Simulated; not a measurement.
# Property card for InSb

These are results of an electronic-structure code, DFT PBE, scalar-relativistic, plane waves, PAW, not measurements.

Cutoff 420 eV; k points 16×16×16 on the computed 2-atom cell (Γ-centred); Gaussian smearing, width 0.10 eV; no spin polarisation.

The structure is relaxed at this level of theory with its symmetry kept. This form isn't the usual stable structure of the compound.

```yaml
crystal:
  lattice:
    - [-2.79103, 3.06171, 1.65225]
    - [2.79103, -3.06171, 1.65225]
    - [2.79103, 3.06171, -1.65225]
  atoms:
    - { symbol: In, position: [0.62296, 0.12296, 0.50000] }
    - { symbol: Sb, position: [0.12621, 0.12621, 0.00000] }
```

| Item | Value |
| --- | --- |
| Space group | Imm2 (No. 44) |
| Volume per atom | 28.24 Å³ |
| Formation energy from the elements' standard states (uncorrected) | +0.003 eV/atom |
| Kohn–Sham band gap | none (metal) |
| Density of states at the Fermi level | 0.84 states/eV per cell |
| Löwdin character within 0.5 eV of the Fermi level | Sb 5p 52 %, In 5p 24 %, In 5s 17 % |
| Bader charges (e) | In (1 in the cell) 0.32, Sb (1 in the cell) -0.32 |

Spin-orbit coupling is left out, which matters for the bands of heavy elements.

Cost: 1 run of about 4.6 core-minutes, on Intel Xeon Platinum 8488C (Sapphire Rapids) (shared hosts).